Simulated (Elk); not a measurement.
# Run record: nesting function of YSe (Fm-3m)

Method: PBEsol, all-electron APW+lo in Elk 11.2.3 with local patches, scalar-relativistic.

The folder already holds the converged ground state and the states on this k mesh.

The species files are Elk's own with the sphere radii set to Se 2.38, Y 2.58 bohr.

Launched as:

```sh
OMP_NUM_THREADS=1 elk
```

Input file:

```
tasks
  105
  10

xctype
  22

rgkmax
  7.5

gmaxvr
  14.0

lmaxapw
  9

lmaxo
  7

lmaxi
  2

nrmtscf
  1.5

lradstp
  4

nempty
  19

epspot
  1e-06

epsengy
  0.0001

maxscl
  150

swidth
  0.005

lorbcnd
  .true.

nxlo
  3

sppath
  './'

avec
  0.00000000000 5.38855404437 5.38855404437
  5.38855404437 0.00000000000 5.38855404437
  5.38855404437 5.38855404437 0.00000000000

atoms
  2
  'Y.in'
  1
  0.500000000000 0.500000000000 0.500000000000   0.000 0.000 0.000
  'Se.in'
  1
  0.000000000000 0.000000000000 0.000000000000   0.000 0.000 0.000

ngridk
  16 16 16

wplot
  120 100 1
  -0.3 0.3
```

Output (shortened where marked):

```
| Elk code version 11.2.3 started |

| Current task : 105 |

Info(findsymcrys): atomic basis shift (lattice) :
  0.5000000000      0.5000000000      0.5000000000
See GEOMETRY.OUT for new atomic positions

Info(nesting):
 Nesting function N(q) written to NEST3D.OUT for plotting

 Total integrated nesting per unit volume written to NESTING.OUT

| Current task : 10 |

Info(writedos):
 Total density of states written to TDOS.OUT

 Partial density of states written to PDOS_Sss_Aaaaa.OUT
 for all species and atoms

 Spin-quantisation axis :    0.000000000       0.000000000       1.000000000

 Eigenvalues of a random matrix symmetrised with the site
 symmetries in the Yₗₘ basis written to ELMIREP.OUT for all
 species and atoms. Degenerate eigenvalues correspond to
 irreducible representations of each site symmetry group

 Interstitial density of states written to IDOS.OUT

 Fermi energy is at zero in plots

 DOS units are states/Hartree/unit cell

| Elk code stopped |
```

The tasks finished; they iterate nothing.

Nesting function:

Nesting function of a metal, sum over k of delta(e_k) delta(e_k+q) on the k mesh with Fermi-Dirac deltas of the line width, over its zone mean.

```
Line width : 0.1361 eV
```

| line | part | nesting |
| --- | --- | --- |
| Gamma-X | 0.25 | 1.832 |
| Gamma-X | 0.5 | 1.005 |
| Gamma-X | 0.75 | 0.8533 |
| Gamma-X | 1 | 0.996 |
| K-Gamma | 0 | 0.9847 |
| K-Gamma | 0.167 | 0.9613 |
| K-Gamma | 0.333 | 1.16 |
| K-Gamma | 0.5 | 1.255 |
| K-Gamma | 0.667 | 1.462 |
| K-Gamma | 0.833 | 1.858 |
| Gamma-L | 0.25 | 1.48 |
| Gamma-L | 0.5 | 1.205 |
| Gamma-L | 0.75 | 1.019 |
| Gamma-L | 1 | 0.9869 |
| L-W | 0 | 0.9869 |
| L-W | 0.25 | 0.9777 |
| L-W | 0.5 | 0.9172 |
| L-W | 0.75 | 1.083 |
| L-W | 1 | 1.102 |
| W-X | 0 | 1.102 |
| W-X | 0.25 | 0.9832 |
| W-X | 0.5 | 0.9763 |
| W-X | 0.75 | 0.9631 |
| W-X | 1 | 0.996 |

Caveats: this read-out of Elk was held against a second program or published values on a few crystals only; spectra summed at the mesh points alone.

Time and hardware: 38 s on 1 thread of Arm Neoverse V1, with other jobs on the host, peak memory 0.14 GiB.
